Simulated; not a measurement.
# Electric field gradients in Ca3BiN

```yaml
crystal:
  lattice:
    - [4.90035, 0.00000, 0.00000]
    - [0.00000, 4.90035, 0.00000]
    - [0.00000, 0.00000, 4.90035]
  atoms:
    - { symbol: Ca, position: [0.50000, 0.00000, 0.50000] }
    - { symbol: Ca, position: [0.00000, 0.50000, 0.50000] }
    - { symbol: Ca, position: [0.50000, 0.50000, 0.00000] }
    - { symbol: Bi, position: [0.00000, 0.00000, 0.00000] }
    - { symbol: N, position: [0.50000, 0.50000, 0.50000] }
```

Atom numbers follow the list: Ca1, Ca2, Ca3, Bi4, N5.

Structure from Materials Project entry mp-31149 (possibly hypothetical), not relaxed further.

Levels of theory: DFT, PBEsol, all-electron PAW with datasets made for the crystal, scalar-relativistic; DFT, PBEsol, PAW with the program's default frozen-core files, scalar-relativistic.

For the crystal-made all-electron datasets (AE datasets): a Γ-centred 5×5×5 k mesh, Fermi–Dirac smearing of 0.01 eV, cutoff 260 eV (chosen by the program for this cell), no spin polarisation. PAW takes a cutoff of 420 eV at this cell (files made with PBE, cores remade for this functional). The runs share mesh, smearing and spin set-up.

Spin–orbit coupling is left out, which moves gradients at and beside heavy atoms by some per cent and at worst by a factor of two.

Vzz is the principal value of largest size of the traceless field-gradient tensor, in 10²¹ V/m², and η = (Vxx − Vyy)/Vzz with |Vzz| ≥ |Vyy| ≥ |Vxx|.

```
site  site symmetry  Vzz (η), AE datasets      Vzz (η), PAW
 Ca1         4/mm.m      -8.63 (η = 0.00)  -8.62 (η = 0.00)
 Bi4           m-3m       0 (under 0.004)   0 (under 0.004)
  N5           m-3m       0 (under 0.004)   0 (under 0.004)
```

The Cartesian tensor at Ca1 from AE datasets, in 10²¹ V/m²:

```
 4.31  0.00  0.00
 0.00 -8.63  0.00
 0.00  0.00  4.31
```

Problem. Taking Q(Ca-43) = -0.0408 b, what quadrupole coupling constant follows at Ca1 from AE datasets?

Solution. Cq = eQVzz/h = 24.180 MHz × -0.0408 × (-8.63) = 8.51 MHz.

Timing: of two timed runs behind this (inputs of 5 atoms), the shorter took 9.6 s of wall time and the longer 17 s, on 2 threads of Intel Xeon 6975P-C (Granite Rapids). Launch command: `dft run input.yaml --threads 2 --pin off --max-ram 6144MiB --backend cpu --events-out ev --progress --plain --runs-dir out`. The hosts were shared with other jobs. The program was a development build.
